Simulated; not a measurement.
Input file:

```yaml
crystal:
  lattice:
    - [0.0, 2.9542490989, 2.9542490989]
    - [2.9542490989, 0.0, 2.9542490989]
    - [2.9542490989, 2.9542490989, 0.0]
  atoms:
    - { symbol: Cs, position: [0.0, 0.0, 0.0] }
    - { symbol: H, position: [0.5, 0.5, 0.5] }
basis:
  ecutwfc: 420
kpoints:
  mp_grid: { grid: [8, 8, 8] }
hamiltonian:
  xc: pbesol
scf:
  occupations: { method: gaussian, width: 0.02 }
output:
  forces: true
  stress: true
  eigenvalues: true
```

Command:
```bash
dft run input.yaml --threads 1 --pin off --max-ram 1331MiB --backend cpu --events-out ev --progress --plain --runs-dir out
```

The calculation used DFT PBEsol, scalar-relativistic, plane waves, PAW.

Part of what the program printed, abridged (iterations and final results):

```
SCF iter   1: F=—  HF=-5601.741275 eV  |F-HF|=—  |Δ(HF+E_count)|=         —  Δρ=4.67e-3  dr2=1.04e-2  ethr=1.77e-3  ⟨swp⟩=6.4  Hψ=2225  notcnv=0
SCF iter   2: F=—  HF=-5601.738323 eV  |F-HF|=—  |Δ(HF+E_count)|=   2.95e-3  Δρ=1.38e-3  dr2=9.31e-4  ethr=1.04e-4  ⟨swp⟩=2.1  Hψ=606  notcnv=0
SCF iter   3: F=—  HF=-5601.738155 eV  |F-HF|=—  |Δ(HF+E_count)|=   1.69e-4  Δρ=3.21e-4  dr2=3.54e-5  ethr=9.31e-6  ⟨swp⟩=2.5  Hψ=424  notcnv=0
SCF iter   4: F=—  HF=-5601.738161 eV  |F-HF|=—  |Δ(HF+E_count)|=   5.66e-6  Δρ=6.88e-5  dr2=1.40e-6  ethr=3.54e-7  ⟨swp⟩=1.9  Hψ=292  notcnv=0
SCF iter   5: F=-5601.738161 eV  HF=-5601.738161 eV  |F-HF|=1.06e-8  |Δ(HF+E_count)|=   8.18e-7  Δρ=5.02e-6  dr2=1.32e-8  ethr=1.40e-8  ⟨swp⟩=2.3  Hψ=340  notcnv=0
SCF iter   6: F=-5601.738161 eV  HF=-5601.738161 eV  |F-HF|=1.16e-10  |Δ(HF+E_count)|=   9.73e-9  Δρ=1.33e-6  dr2=6.72e-10  ethr=1.32e-10  ⟨swp⟩=2.2  Hψ=881  notcnv=0
SCF 1 converged in 6 iterations: F = -5601.738161 eV  dr2 = 6.72e-10
SCF converged after 6 iterations
Free energy (F): -5601.738161 eV
Harris-Foulkes:  -5601.738161 eV  (|F-HF|=1.16e-10)
Internal energy: -5601.738161 eV  (E = F + TS)
E sigma→0 (E₀):  -5601.738161 eV
Fermi energy:    6.183618 eV
--- Per-component energies (eV) ---
  E_band       = -42.598431
  E_kinetic    = 156.965127
  E_local      = -215.000523  (includes V_loc(G=0)·N_el)
  E_nonlocal   = 32.582127
  E_hartree    = 72.031009
  E_xc         = -182.471368
  E_vxc        = -138.925681  (∫ρ·V_xc dr)
  E_paw        = -4983.959539  (= ΣΔE_a)
  E_vpaw       = -22.280164  (= ΣTr[D̂ρ^β])
  E_aug_tail   = -0.001110  (compensation charges beyond the density's cutoff)
  E_ewald      = -482.028044
  E_core_change = 0.144160  (= ΣΔE_core)
  E_smearing   =  0.000000  (= −TS)
--- Forces (eV/Å), atoms counted from 1 ---
  atom   1  Cs     0.00000000     0.00000000     0.00000000
  atom   2  H      0.00000000     0.00000000     0.00000000
--- Stress (GPa, compression-positive) ---
        2.349546       0.000000       0.000000
        0.000000       2.349546       0.000000
        0.000000       0.000000       2.349546
  P = ⅓ Tr σ = 2.3495 GPa (23.495 kbar)
--- Band table (eV; the first three rows and the last of 29) ---
  k-point 0: bands = ["-16.3808", "-2.4861", "-2.4861", "-2.4861", "3.0045", "10.3220", "10.3220", "10.3220", "11.9243"]
  k-point 1: bands = ["-16.3535", "-2.7743", "-2.5119", "-2.5119", "3.3649", "9.7546", "10.4618", "10.4618", "11.4618"]
  k-point 2: bands = ["-16.2865", "-3.3695", "-2.5728", "-2.5728", "4.1490", "8.6053", "10.3604", "10.3604", "11.4258"]
  k-point 28: bands = ["-16.1265", "-3.4328", "-3.4328", "-3.1095", "4.0694", "9.3912", "9.3912", "10.4620", "14.5954"]
```

The calculation finished and met its thresholds.

The PBEsol single point behind this (2 atoms in its input) took 2.9 s on one thread (processor not recorded). The program was a development build.
